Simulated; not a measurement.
**GePt$_{2}$ (P-62m), a vibration from a frozen displacement**

These are results of DFT PBEsol, scalar-relativistic, plane waves, PAW, not measurements. Cutoff 420 eV, Γ-centred 6×6×12 k-points, Gaussian smearing of 0.15 eV. Spin–orbit coupling is left out, which matters for the heavy elements here. No spin polarisation. Energies are free energies at this smearing, counted from the undisturbed cell; pressure is positive in compression.

The starting cell (relaxed at this level; it needn't be the usual structure):

```xyz
9
Lattice="6.7607 0.0000 0.0000 -3.3804 5.8550 0.0000 0.0000 0.0000 3.4587" Properties=species:S:1:pos:R:3 pbc="T T T"
Ge    3.3804    1.9517    0.0000
Ge    0.0000    3.9033    0.0000
Ge    0.0000    0.0000    1.7293
Pt    4.2115    0.0000    1.7293
Pt    1.2746    2.2077    1.7293
Pt   -2.1058    3.6473    1.7293
Pt   -0.9631    1.6682    0.0000
Pt    2.4173    4.1868    0.0000
Pt    1.9262    0.0000    0.0000
```

Every Ge atom is moved by x along the Cartesian unit vector (0.993, -0.116, 0.000); the cell and all other atoms stay fixed. The cell's volume is 136.91 Å³; the moved atoms weigh 217.890 u together and the others 1170.504 u.

```
  x (Å)  ΔE (meV/cell) total force on the moved atoms along the move (eV/Å) pressure (GPa)
-0.5000        4238.22                                               19.1198         20.9949
-0.3750        2271.57                                               12.7119         11.6819
-0.2500         991.90                                                7.9562          5.1926
-0.1250         250.99                                                3.9623          1.3090
 0.0000           0.00                                                0.0000         -0.0066
 0.1250         279.87                                               -4.6607          1.3868
 0.2500        1231.15                                              -10.9182          5.8314
 0.3750        3129.44                                              -20.0789         13.9374
 0.5000        6453.67                                              -34.1380         26.6511
```

What frequency belongs to this motion?

The force constant is k = −dF/dx = 34.492 eV/Å², from the parabola through x = -0.1250, 0 and 0.1250. In every cell the moved atoms swing against the rest, so the mass is μ = m₁m₂/(m₁ + m₂) = 183.695 u, and ν̃ = 521.5 cm⁻¹ × √(|k|/μ) = 226 cm⁻¹. The pattern needn't be a normal mode: ν̃² is then a weighted mean of the squared nonzero frequencies at the zone centre of this cell, so it lies between the lowest and the highest of them.

How far does the harmonic law reach?

At x = -0.500 Å, kx²/2 = 4311.51 meV against the computed 4238.22 meV (-1.7 %): the well is still close to harmonic there.

In a metal these slopes depend on the k mesh and the smearing.

Cost: 9 runs of about 19 core-minutes in all, on Intel Xeon Processor @ 2.70GHz (shared hosts).